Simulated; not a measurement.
**Replacing K in K2Se**

Computed with an electronic-structure code (plane waves, PAW, 420 eV cutoff): PBE, scalar-relativistic, spin polarisation where moments were expected, Gaussian smearing of 0.05 eV.

K2Se was relaxed to zero pressure in the COD cell structure.

Symmetry: Fm-3m, No. 225, cubic system. Conventional cell: a = 7.747 Å, b = 7.747 Å, c = 7.747 Å, α = 90.00°, β = 90.00°, γ = 90.00°. K (site symmetry -43m) is surrounded by 4 Se at 3.35 Å. Around Se (site symmetry m-3m) lie 8 K at 3.35 Å. Neighbours are those within 15 % of a site's shortest distance, so a longer bond may be listed from one end only.

Results for K2Se: a (Å) 7.747, V (Å³/atom) 38.74, shortest unlike bond (Å) 3.35, gap (eV) 2.09, B0 (GPa) 16, E_f (eV/atom) -1.11.

Question: All K is replaced by Li and the cell relaxed again in the same space group. What comes out?

Answer: Li2Se: a (Å) 6.006, V (Å³/atom) 18.06, shortest unlike bond (Å) 2.60, gap (eV) 2.98, B0 (GPa) 34, E_f (eV/atom) -1.27.

The volume changes by −53.4 %, or −22.5 % in mean length, and the shortest unlike bond by -0.75 Å. The bulk modulus goes from 15.9 to 33.7 GPa, as V^−1.0: with like bonding the larger cell is the softer. The formation energy moves by -0.16 eV/atom, so Li2Se is the more strongly bound against its own elements.

The gaps are differences of one-electron levels. E_f is the formation energy from the elements run alike, at 0 K, without zero-point energy or dispersion between the molecules, chains or layers of the solid elements; it is good to about 0.01 eV/atom as a calculation.

All runs used the PAW datasets of the set soft_2.

Run times: 10 of the runs behind this (PBE single point; inputs of 3 atoms) took 0.73 to 13 s of wall time each (median 1.5 s), on 2 to 4 threads of Arm Neoverse V1 or Arm Neoverse V2. Launch command of the longest: `dft run input.yaml --threads 2 --pin off --max-ram 2662MiB --backend cpu --events-out ev --progress --plain --runs-dir out`. The hosts were shared with other jobs. The program was a development build.
